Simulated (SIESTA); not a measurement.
# LiBr under changes of volume

One of the cells (20.812 Å³/atom); the others are scaled copies at fixed shape and fractional positions:

```
CELL_PARAMETERS angstrom
0.00000 2.75065 2.75065
2.75065 0.00000 2.75065
2.75065 2.75065 0.00000
ATOMIC_POSITIONS crystal
Br 0.50000 0.50000 0.50000
Li 0.00000 0.00000 0.00000
```

| Quantity | Value |
| --- | --- |
| Program | SIESTA 5.4.2 |
| Functional | PBEsol |
| Potentials or basis | PseudoDojo 0.4 standard (PBEsol files) |
| Basis | DZP (energy shift 0.003 Ry; two zetas on semicore shells) |
| Grid cutoff | 800 Ry |
| Energy shift | 0.003 Ry |
| k mesh | 8 × 8 × 8 |
| Occupations | fermi-dirac, width 0.05 eV |
| Spin | no spin polarisation |

| volume (Å³/atom) | energy over the lowest point (meV/atom) | pressure (GPa) | gap on the mesh (eV) |
| --- | --- | --- | --- |
| 19.563 | 1.00 | 0.7 | 5.32 |
| 19.979 | 0.00 | 0.1 | 5.20 |
| 20.395 | ? | ? | ? |
| 20.812 | 2.66 | -1.0 | 4.99 |
| 21.228 | 5.87 | -1.5 | 4.89 |
| 21.644 | 10.20 | -1.9 | 4.79 |
| 22.060 | 15.58 | -2.2 | 4.70 |

Q: What does the run at 20.395 Å³/atom give?

A: Energy over the lowest point 0.59 meV/atom; pressure -0.5 GPa; gap on the mesh 5.09 eV.

Worked out: A Birch-Murnaghan fit of order 3 (a polynomial in V^(-2/3)) to the other rows has its minimum at 20.02 Å³/atom with B0 = V·E''(V) = 29 GPa and B' = 4.6. It gives 0.63 meV/atom at 20.395 Å³/atom, against the run's 0.59, and -dE/dV = -0.5 GPa, against -0.5. A straight line through the other rows of the gap, of slope -5.15 eV per unit of ln V (its deformation potential), gives 5.10 eV, against the run's 5.09.

Energies are extrapolated to zero smearing.

Caveats: the basis of atomic orbitals isn't converged, which shifts pressures, moduli and gaps.

A mesh can miss the band edges. Spin-orbit coupling on Br is left out.

Run times: 7 timed runs behind this (PBEsol single point; inputs of 2 atoms) took 19 to 25 s of wall time each (median 23 s), on one thread of Arm Neoverse V1. Launch command of the longest: `siesta LiBr.fdf > LiBr.out 2>&1`. The hosts were shared with other jobs, which can slow a run.
